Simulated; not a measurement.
# Infrared modes and screening in K₂HgO₂ (I4/mmm)

Perturbation theory with PBEsol on the PBEsol cell, ground state and force constants on an 8×8×8 mesh. Spin-unpolarised throughout; all numbers are computed.

The symmetry is I4/mmm (No. 139, tetragonal); conventional cell a = 3.891 Å, c = 13.863 Å, 20.99 Å³ an atom. Around K lie 5 O at 2.62–2.78 Å; around Hg lie 2 O at 1.96 Å; around O lie 1 Hg at 1.96 Å and 5 K at 2.62–2.78 Å.

```
K Hg O
1.0
    -1.94551    1.94551    6.93173
     1.94551   -1.94551    6.93173
     1.94551    1.94551   -6.93173
K Hg O
2 1 2
Direct
  0.33052 0.33052 0.00000
  0.66948 0.66948 0.00000
  0.00000 0.00000 0.00000
  0.14149 0.14149 0.00000
  0.85851 0.85851 0.00000
```

Optical modes without the longitudinal term:
```
ω (cm⁻¹)  degeneracy  IR intensity, summed over the level ((D/Å)²/amu)
      83           2                                              0.00
      98           2                                              1.41
     142           1                                              2.60
     154           1                                              0.00
     168           2                                              0.00
     227           2                                              9.61
     614           1                                             17.63
     619           1                                              0.00
```

The zone-centre optical frequencies run from 83 to 619 cm⁻¹, none imaginary (the rest of the zone wasn't tested). With the long-range field the highest mode reaches 691 cm⁻¹. Of the real levels 4 are infrared active, the strongest at 614 cm⁻¹.

The clamped-ion dielectric constant comes out as 2.89 along x and y, 3.67 along z. With the ions relaxed, ε⁰ is 6.3 along x and y, 7.3 along z. Born charges, averaged over directions: K +1.22, Hg +0.77, O -1.60 e.

For comparison, on the r2SCAN cell the mean ε∞ is 3.10 with PBE (ground state on 8×8×8; least gap 2.23 eV).

Spin-orbit coupling is left out; in compounds of Pb, Bi, Tl or Hg it can lower a gap by up to about 1 eV, split its edges or invert the bands.

Time and hardware: 6 timed runs behind this needed 11 s to 8.3 min of wall time each (median 67 s), on 2 threads (processor not recorded). Of these: PBE band structure (5 atoms), 11 s; PBE relaxation (5 atoms), 31 s; PBEsol relaxation (5 atoms), 47 s; r2SCAN relaxation (5 atoms), 87 s; PBEsol phonon run, 8.3 min. Launch command: `dft run input.yaml --threads 2 --pin off --max-ram 29491MiB --backend cpu --events-out ev --progress --plain --runs-dir out`. This isn't a like-for-like benchmark. The program was a development build.
